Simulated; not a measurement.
HCl on several surfaces: where does it stick?

Plane-wave DFT, PBE+D3(BJ), scalar-relativistic PAW potentials, cutoff 420 eV, no spin-orbit coupling; no spin polarisation. One HCl on the relaxed slab of each surface, relaxed from 2 to 3 starts; the lowest end is kept. E_ads counts from the clean slab and the free molecule, negative is bound, no zero-point or thermal terms.

```csv
surface,area per molecule (Å²),slab thickness (Å)
"AlAs (F-43m)(110), top plane AlAs",45,6.0
"Cu (Fm-3m)(100), top plane Cu",25,5.3
"GaN (P6_3mc)(100), top plane GaN closed with Cl",33,6.5
"AlN (P6_3mc)(100), top plane AlN",31,6.3
```

Question: Order the surfaces by binding, and say what becomes of the molecule.

Answer:
```tsv
surface	E_ads (eV)	ends as	lowest atom over the slab (Å)
AlN (P6_3mc)(100), top plane AlN	-3.51	Cl + H	0.89
AlAs (F-43m)(110), top plane AlAs	-1.74	Cl + H	0.71
Cu (Fm-3m)(100), top plane Cu	-0.39	one piece	1.76
GaN (P6_3mc)(100), top plane GaN closed with Cl	-0.24	one piece	1.40
```

Question: What does that mean for selective growth or etching at 400 K?

Answer: Where it stays in one piece the residence time is τ = 10⁻¹³ s × exp(−E_ads/k_BT): Cu (Fm-3m)(100), top plane Cu 10^-8 s, GaN (P6_3mc)(100), top plane GaN closed with Cl 10^-10 s. Where it came apart without a barrier in the relaxation, the energy is that of a reaction, and the way back is recombination. The spread of 3.27 eV between the strongest and the weakest surface is 95 k_BT, which favours AlN (P6_3mc)(100), top plane AlN. Selectivity in a process also hangs on barriers, coverage, defects and the groups that really cover the surface; few starts were tried, so lower ends can exist.

Slabs are thin, meshes coarse (errors of a tenth or two of an eV), and their faces ideal or simply closed, not reconstructed as in a reactor.

Cost: about 180 core-minutes for the runs cited, on Arm Neoverse V2, AMD EPYC 9R45 (Zen 5), Arm Neoverse V1 (shared hosts).